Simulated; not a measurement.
Structure relaxation of Y2CN2O2

Theory: DFT PBE, scalar-relativistic, plane waves, PAW.

The start is a database structure of Y2CN2O2, space group P-3m1 (No. 164).

The final relaxation ran on this input, with the default PAW datasets:

```yaml
crystal:
  lattice:
    - [3.7260334085, 0.0, 0.0]
    - [-1.8630167042, 3.2268395871, 0.0]
    - [0.0, 0.0, 8.2111554139]
  atoms:
    - { symbol: "Y", position: [0.3333333333, 0.6666666667, 0.6771019469] }
    - { symbol: "Y", position: [0.6666666667, 0.3333333333, 0.3228980531] }
    - { symbol: C, position: [0.0, 0.0, 0.0] }
    - { symbol: "N", position: [0.0, 0.0, 0.1503719145] }
    - { symbol: "N", position: [0.0, 0.0, 0.8496280855] }
    - { symbol: O, position: [0.3333333333, 0.6666666667, 0.3964931218] }
    - { symbol: O, position: [0.6666666667, 0.3333333333, 0.6035068782] }
basis:
  ecutwfc: 420
kpoints:
  mp_grid: { grid: [6, 6, 4] }
hamiltonian:
  xc: pbe
scf:
  occupations: { method: gaussian, width: 0.02 }
output:
  forces: true
  stress: true
  eigenvalues: true
relax:
  adjacent_minimum: "off"
  f_tol: 0.01
  max_steps: 80
  cell: { stress_tol: 0.05 }
```

Launched as:

```bash
dft run input.yaml --threads 1 --pin off --max-ram 2560MiB --backend cpu --events-out ev --progress --plain --runs-dir out
```

It took 19 s on 1 thread of Arm Neoverse V1 (shared host), peak memory 0.39 GiB.

The program printed at the end:

```
SCF converged after 5 iterations
Free energy (F): -9861.434061 eV
Harris-Foulkes:  -9861.434061 eV  (|F-HF|=5.28e-11)
Internal energy: -9861.434061 eV  (E = F + TS)
E sigma→0 (E₀):  -9861.434061 eV
Fermi energy:    9.154060 eV
--- Per-component energies (eV) ---
  E_band       = -255.491758
  E_kinetic    = 1314.609077
  E_local      = -2896.245383  (includes V_loc(G=0)·N_el)
  E_nonlocal   = 315.055146
  E_hartree    = 1017.919579
  E_xc         = -664.857938
  E_vxc        = -801.514356  (∫ρ·V_xc dr)
  E_paw        = -6321.070773  (= ΣΔE_a)
  E_vpaw       = -223.240303  (= ΣTr[D̂ρ^β])
  E_aug_tail   = 0.005122  (compensation charges beyond the density's cutoff)
  E_ewald      = -2626.848892
  E_smearing   =  0.000000  (= −TS)
  E_closure    = 0.000000  (closes the sum)
  Σ components = -9861.434061   (vs F -9861.434061, Δ=0.00e0)
--- Forces (eV/Å), atoms counted from 1 ---
  atom   1  Y      0.00000000     0.00000000    -0.00340769
  atom   2  Y      0.00000000     0.00000000     0.00340769
  atom   3  C      0.00000000     0.00000000     0.00000000
  atom   4  N      0.00000000     0.00000000    -0.00024185
  atom   5  N      0.00000000     0.00000000     0.00024185
  atom   6  O      0.00000000     0.00000000     0.00446746
  atom   7  O      0.00000000     0.00000000    -0.00446746
  max |Σ_I F_I| component: 1.85e-17 eV/Å
--- Stress (GPa, compression-positive) ---
        0.026437       0.000000       0.000000
        0.000000       0.026437       0.000000
        0.000000       0.000000      -0.036107
  P = ⅓ Tr σ = 0.0056 GPa (0.056 kbar)
--- Relaxed structure (3 steps of the walk, 3 accepted, 1 SCFs on fresh bases) ---
  F+E_penalty+E_count = -9861.43406116 eV   max|allowed force component| = 4.467e-3 eV/Å   (the final SCF, on the basis selected at the relaxed cell)
  cell:  # Å, volume = 98.8829 Å³
    - [3.728853, 0.000000, 0.000000]
    - [-1.864427, 3.229282, 0.000000]
    - [0.000000, 0.000000, 8.211830]
  atoms:
    - { symbol: Y, position: [0.333333, 0.666667, 0.677170] }
    - { symbol: Y, position: [0.666667, 0.333333, 0.322830] }
    - { symbol: C, position: [0.000000, 0.000000, 0.000000] }
    - { symbol: N, position: [0.000000, 0.000000, 0.150364] }
    - { symbol: N, position: [0.000000, 0.000000, 0.849636] }
    - { symbol: O, position: [0.333333, 0.666667, 0.396496] }
    - { symbol: O, position: [0.666667, 0.333333, 0.603504] }
```

Total energies depend on the potentials used, so only differences within one code and one set of settings carry meaning.

The result has space group P-3m1 (No. 164). Y is coordinated by 4 O at 2.24–2.30 Å and 3 N at 2.58 Å; C has 2 N at 1.23 Å; N has 1 C at 1.23 Å; O has 4 Y at 2.24–2.30 Å (next O at 2.74 Å).

Against the elements it lies at -2.170 eV/atom. The zero of energy is the elements' standard structures at the same level (N₂, O₂ as molecules); no fitted shifts are applied.

A structure relaxed within its symmetry needn't be a true minimum.